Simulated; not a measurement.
ZrGeTe: the relaxed cell by functional

The starting cell is an entry of the Crystallography Open Database (1964):

```
Zr Ge Te
1.0
     3.86600    0.00000    0.00000
     0.00000    3.86600    0.00000
     0.00000    0.00000    8.59900
Zr Ge Te
2 2 2
Direct
  0.00000 0.50000 0.24900
  0.50000 0.00000 0.75100
  0.00000 0.00000 0.00000
  0.50000 0.50000 0.00000
  0.00000 0.50000 0.62800
  0.50000 0.00000 0.37200
```

Atoms and cell were relaxed at zero pressure with plane-wave PAW DFT (one set of PAW datasets, made under PBE, for all functionals; 420 eV; 8×8×4 Γ-centred mesh, fermi-dirac occupations of width 0.100 eV; no spin polarisation, no spin-orbit coupling, no dispersion correction), keeping the symmetry (P4/nmm, No. 129).

**Question.** Which functional gives the smallest cell, and how wide is the spread?

**Answer.** The relaxed conventional cells:

| functional | a (Å) | c (Å) | volume (Å³/atom) | formation energy (eV/atom) |
| --- | --- | --- | --- | --- |
| LDA | 3.808 | 8.540 | 20.64 | -0.891 |
| PBEsol | 3.835 | 8.601 | 21.08 | -0.876 |
| PBE | 3.804 | 9.479 | 22.87 | -0.796 |
| the entry | 3.866 | 8.599 | 21.42 | – |

LDA gives the smallest volume and PBE the largest, 10.8 % more, the usual order, since LDA overbinds and PBE's gradient terms loosen the lattice. Against the entry's volume: LDA -3.7 %, PBEsol -1.6 %, PBE +6.8 %. No verdict is drawn from this: the entry is old or was flagged in a check, so the entry may be off as well as the functionals. The axis c stretches most from LDA to PBE (11.0 %), so it is the softest direction. The formation energies span 0.10 eV an atom, lowest under LDA.

Caveats: each relaxation keeps the start's symmetry, so a distorted cell may lie lower; computed cells are at 0 K with fixed nuclei, while the entry holds thermal expansion, often some tenths of a per cent in volume and more in soft crystals; no spin-orbit coupling, which moves formation energies of heavy elements; formation energies are at zero smearing against the elements' usual phases under the same functional, gases as free molecules, uncorrected.

Timing: 4 timed runs behind this (inputs of 6 atoms) took 47 s to 3.5 min of wall time each, on 2 threads of Arm Neoverse V1. Launch command: `dft run input.yaml --threads 2 --pin off --max-ram 5632MiB --backend cpu --events-out ev --progress --plain --runs-dir out`. The hosts were shared, so the times are rough. The program was a development build.
